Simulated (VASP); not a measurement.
Wanted: the native input for a VASP 6.6.1 run.

```
Task                   : single point
Functional             : PBE
Potentials or basis    : VASP PAW PBE potentials, release 64 (Dy, S)
Cutoff                 : 520 eV
k mesh                 : 8 × 8 × 8
Occupations            : fermi-dirac, width 0.05 eV
Spin                   : collinear spin, ferromagnetic start
Starting moments       : [5.0, 0.0] μB
Further INCAR settings : ALGO = Normal; EDIFF = 1e-07; NBANDS = 24
```

The structure of DyS lies in POSCAR:

```
DyS
1.0
    0.0000000000      2.7516616278      2.7516616278
    2.7516616278      0.0000000000      2.7516616278
    2.7516616278      2.7516616278      0.0000000000
Dy S
1 1
Direct
   -0.0039360000     -0.0053200000     -0.0003320000
    0.5011730000      0.5042650000      0.4938980000
```

The cell comes from a database or a generator and needn't be the stable form of this composition.

The cell isn't the ideal one: atoms moved at random, drawn with an rms of 0.05 Å.

The input as run:

INCAR

```
SYSTEM = DyS
PREC = Accurate
ENCUT = 520
EDIFF = 1E-7
ISMEAR = -1
SIGMA = 0.05
LREAL = .FALSE.
LASPH = .TRUE.
NELM = 100
ALGO = Normal
ISIF = 2
LWAVE = .FALSE.
LCHARG = .FALSE.
ISPIN = 2
MAGMOM = 5 0
LORBIT = 11
LMAXMIX = 6
GGA = PE
NBANDS = 24
```

KPOINTS

```
Automatic mesh
0
G
  8 8 8
  0 0 0
```

Potentials or basis: VASP PAW PBE potentials, release 64 (Dy, S).

Command:

```sh
$ cat potpaw_PBE.64/Dy/POTCAR potpaw_PBE.64/S/POTCAR > POTCAR
$ mpirun -np 1 vasp_std > vasp.out
```

Results of the run:

| Quantity | Value |
| --- | --- |
| Pressure | 5.2 GPa |
| Largest force | 0.324 eV/Å |
| Band gap on the k mesh | none (metal or under the smearing width) |
| Net moment | 4.42 μB per cell |
| Site moments | Dy +4.39; S -0.01 μB |
| Valence electrons inside the program's atomic spheres | Dy 17.87; S 3.80 |

Caveat: the magnetic or orbital state may not be the lowest; spin-orbit coupling is left out, which moves the levels of the heavy elements; without U or exact exchange the f levels are misplaced, which can close gaps and shift moments and volumes.

It took 11 min on 1 thread of Intel(R) Xeon(R) 6975P-C (Granite Rapids), with other jobs on the host, peak memory 0.53 GiB.
